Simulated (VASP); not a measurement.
Runs of VASP 6.6.1 on CdSnAs2. Symmetry: I-42d, No. 122, tetragonal system. Conventional cell: a = 6.146 Å, b = 6.146 Å, c = 12.042 Å, α = 90.00°, β = 90.00°, γ = 90.00°. Cd (site symmetry -4) is surrounded by 4 As at 2.66 Å. Sn (site symmetry -4) has 4 As at 2.63 Å as nearest neighbours. As (site symmetry 2) has 2 Sn at 2.63 Å and 2 Cd at 2.66 Å as nearest neighbours. The cell is a database's computed one.

```csv
task,level,potentials or basis,cell,cutoff (eV),gap on the mesh (eV),pressure (GPa),largest force (eV/Å)
relaxation of cell and atoms,PBEsol,"VASP PAW PBE potentials, release 64 (Cd, Sn_d, As)",relaxed,600,0.11,0.0,-
band structure,r2SCAN,"VASP PAW PBE potentials, release 64 (Cd, Sn_d, As)","I-42d, 28.03 Å³/atom",520,-,(a),0.16
band structure,LDA,"VASP PAW LDA potentials, release 64 (Cd, Sn_d, As)","I-42d, 28.03 Å³/atom",520,-,-1.6,(b)
band structure,TB-mBJ,"VASP PAW PBE potentials, release 64 (Cd, Sn_d, As)","I-42d, 28.03 Å³/atom",520,0.35,-,-
```

Alike in all rows: no spin polarisation; k mesh 8 × 8 × 8; smearing gaussian 0.03 eV.

Task: Fill in the values left out.

Result: (a) 0.7; (b) 0.03.

Caveats: spin-orbit coupling is left out, which moves the levels of the heavy elements; the PAW data sets were made with another functional, which shifts forces and pressure a little (some runs).

A k mesh can miss the band edges, and the runs leave out spin-orbit coupling on As, Cd, Sn.

Runs at the PBE level aren't shown here.

Wall times with 8 atoms in the input: LDA band structure, 18 min; PBEsol cell relaxation, 21 min; TB-mBJ band structure, 24 min; r2SCAN band structure, 59 min. They ran on 2 MPI ranks of Intel Xeon Platinum 8375C (Ice Lake). Launch command: `mpirun -np 2 vasp_std > vasp.out`. Each time covers all that its run computed. The hosts were shared with other jobs, which can slow a run.
